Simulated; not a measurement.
CaF3, 4 atoms in the cell. The structure is tetragonal, space group I4/mmm (No. 139). Conventional cell: a = 3.799 Å, b = 3.799 Å, c = 6.445 Å, α = 90.00°, β = 90.00°, γ = 90.00°. Around Ca (site symmetry 4/mmm) lie 12 F at 2.49 to 2.69 Å. F (site symmetry 4/mmm) has 8 F at 2.49 Å and 4 Ca at 2.69 Å as nearest neighbours. F (site symmetry -4m2) is surrounded by 4 Ca at 2.49 Å and 8 F at 2.49 to 2.69 Å. The cell comes from a database or a generator and needn't be the stable form of this composition.

* Program: an electronic-structure code
* Task: relaxation of cell and atoms
* Functional: PBE0
* Potentials or basis: built-in PAW
* Cutoff: 420 eV (not typed: the program's choice for these potentials)
* k mesh: 6 × 6 × 6
* Occupations: fermi-dirac, width 0.05 eV
* Spin: no spin polarisation

Hardware: 1 × NVIDIA H100 80GB HBM3 with 2 threads of AMD EPYC 7R13 Processor (Zen 3) (shared host).

Task: Estimate the wall time of this run.

Result: Run time: 54 s on 1 × NVIDIA H100 80GB HBM3 with 2 threads of AMD EPYC 7R13 Processor (Zen 3) (shared host), peak memory 2.3 GiB. Counts: scf iterations 176, plane waves 895, k points 30, bands 20, ion steps 6.
